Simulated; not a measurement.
Density of states of Cs2NaYF6 (Fm-3m, a = 9.200 Å, b = 9.200 Å, c = 9.200 Å, α = 90.00°, β = 90.00°, γ = 90.00°), in states per eV and primitive cell, averaged over bins of 0.5 eV. Theory: DFT PBE, scalar-relativistic, plane waves, PAW.

Settings: cutoff 420 eV, Γ-centred mesh 4×4×4 on the computed 10-atom cell, Gaussian smearing of 0.02 eV; no spin polarisation.

The cell is relaxed at this level. The states (both spins) are summed by tetrahedra on a 6×6×6 mesh at the self-consistent density. Energies are bin centres; the table starts no lower than −8 eV and ends at 6 eV, or lower where the solved bands end.

The gap is 6.89 eV at this level, with the zero inside it.

```
E − E_F (eV) total F 2p Cs 5p Y 4d Cs 6s Na 3s Y 5s
       -7.80  22.95   1.02  21.41  0.24   0.10   0.06  0.06
       -7.30   0.89   0.01   0.87  0.00   0.00   0.00  0.00
       -6.80   0.00   0.00   0.00  0.00   0.00   0.00  0.00
       -6.30   0.00   0.00   0.00  0.00   0.00   0.00  0.00
       -5.80   0.00   0.00   0.00  0.00   0.00   0.00  0.00
       -5.30   1.37   1.17   0.01  0.10   0.00   0.07  0.01
       -4.80  12.13  10.75   0.05  0.82   0.05   0.09  0.17
       -4.30  15.94  14.03   0.58  0.97   0.09   0.03  0.01
       -3.80  35.73  34.45   0.58  0.05   0.12   0.03  0.00
       -3.30   6.82   6.71   0.06  0.01   0.00   0.00  0.00
       -2.80   0.00   0.00   0.00  0.00   0.00   0.00  0.00
       -2.30   0.00   0.00   0.00  0.00   0.00   0.00  0.00
       -1.80   0.00   0.00   0.00  0.00   0.00   0.00  0.00
       -1.30   0.00   0.00   0.00  0.00   0.00   0.00  0.00
       -0.80   0.00   0.00   0.00  0.00   0.00   0.00  0.00
       -0.30   0.00   0.00   0.00  0.00   0.00   0.00  0.00
        0.20   0.00   0.00   0.00  0.00   0.00   0.00  0.00
        0.70   0.00   0.00   0.00  0.00   0.00   0.00  0.00
        1.20   0.00   0.00   0.00  0.00   0.00   0.00  0.00
        1.70   0.00   0.00   0.00  0.00   0.00   0.00  0.00
        2.20   0.00   0.00   0.00  0.00   0.00   0.00  0.00
        2.70   0.00   0.00   0.00  0.00   0.00   0.00  0.00
        3.20   0.00   0.00   0.00  0.00   0.00   0.00  0.00
        3.70   0.18   0.00   0.00  0.00   0.11   0.02  0.01
        4.20   0.57   0.02   0.01  0.02   0.32   0.05  0.04
        4.70  11.09   1.13   0.06  8.05   0.51   0.25  0.07
        5.20   6.25   0.31   0.07  1.97   1.09   0.60  0.28
        5.70   7.65   0.19   0.05  0.71   0.99   0.56  0.56
```

The columns after the total are the main Löwdin projections on the occupied valence shells of the potentials; 5 others are left out. The rest of the total lies in those, in shells that are empty in the free atom, which aren't projected, and between the atoms.

Spin-orbit coupling is left out, which matters for the bands of heavy elements.

Cost: 1 run of about 3.5 core-minutes, on AMD EPYC (Zen 3) (shared hosts).